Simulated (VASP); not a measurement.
# Settings for CdGeAs₂: self-consistent run

CdGeAs₂, I-42d (no. 122), 8 atoms in the cell. PBE; PAW potentials Cd, As, Ge_d (PBE set). VASP 6.6.1.

Wanted: energy within 0.2 meV/atom; levels at the zone centre within 0.003 eV.

Levels at the zone centre: counted from the valence top at that point.

POSCAR:
```
CdGeAs2
1.0
   -2.9888745628      2.9888745628      5.6642966801
    2.9888745628     -2.9888745628      5.6642966801
    2.9888745628      2.9888745628     -5.6642966801
Cd As Ge
2 4 2
Direct
    0.5000000000      0.5000000000      0.0000000000
    0.2500000000      0.7500000000      0.5000000000
    0.0962175700      0.1250000000      0.4712175700
    0.3750000000      0.9037824300      0.0287824300
    0.6537824300      0.6250000000      0.5287824300
    0.8750000000      0.3462175700      0.9712175700
    0.7500000000      0.2500000000      0.5000000000
    0.0000000000      0.0000000000      0.0000000000
```

## How the run starts

| How the run starts | Energy less reference (meV/atom) | Levels at the zone centre, largest deviation (eV) | Time (s) |
|---|---|---|---|
| from scratch: 15 SCF iterations | 0.00 | 0.0000 | 356 |
| density of a coarse mesh (ICHARG 1): 15 + 9 SCF iterations (time of both runs) | 0.00 | 0.0001 | 370 |
| orbitals of a lower cutoff (ISTART 1): 15 + 5 SCF iterations (time of both runs) | 0.00 | 0.0000 | 284 |
| orbitals of a loose run: 10 + 4 SCF iterations (time of both runs) | 0.00 | 0.0001 | 218 |

## Question

For each series: keep the first row unless others stay within the tolerance and take at least 30 % less time, and then take the fastest.

## Answer

- How the run starts: orbitals of a loose run: 10 + 4 SCF iterations (time of both runs)

## All choices together

| Input | Energy less reference (meV/atom) | Levels at the zone centre, largest deviation (eV) | Time (s) |
|---|---|---|---|
| chosen settings | 0.00 | 0.0001 | 218 |
| reference settings throughout | 0.00 | 0.0000 | 356 |

The tolerance is met.

Values of the reference run: Levels at the zone centre: 0, 0, 0.2121 eV from the valence top at Gamma.

## The input

INCAR.step1:
```
GGA = PE
ISMEAR = 0
SIGMA = 0.03
LWAVE = T
LCHARG = T
ISIF = 2
PREC = Normal
LASPH = T
LREAL = F
ALGO = Normal
EDIFF = 0.001
NELM = 120
GGA_COMPAT = F
ENCUT = 500
EFERMI = MIDGAP
KPAR = 2
```

INCAR.step2:
```
GGA = PE
ISMEAR = 0
SIGMA = 0.03
LWAVE = F
LCHARG = F
ISIF = 2
PREC = Accurate
LASPH = T
LREAL = F
ALGO = Normal
EDIFF = 1E-6
NELM = 120
GGA_COMPAT = F
ENCUT = 500
EFERMI = MIDGAP
KPAR = 2
ISTART = 1
```

KPOINTS:
```
k-points
0
Gamma
  6 6 6
```

Commands (each step's output is kept before the next begins):
```
cat potpaw_PBE.64/Cd/POTCAR potpaw_PBE.64/As/POTCAR potpaw_PBE.64/Ge_d/POTCAR > POTCAR
cp INCAR.step1 INCAR
mpirun -np 2 vasp_std > vasp.out
cp INCAR.step2 INCAR
mpirun -np 2 vasp_std > vasp.out
```

The chosen input took VASP 6.6.1 218 s on 2 cores (Intel Xeon Platinum 8375C @ 2.90GHz (Ice Lake)), a shared host.

## An input that fails: restart asked without its files

VASP's message: ERROR: charge density could not be read from file CHGCAR for ICHARG>10.

Changes against the starting input:
```
- NELM = 120
+ NELM = 60
+ ICHARG = 11
```
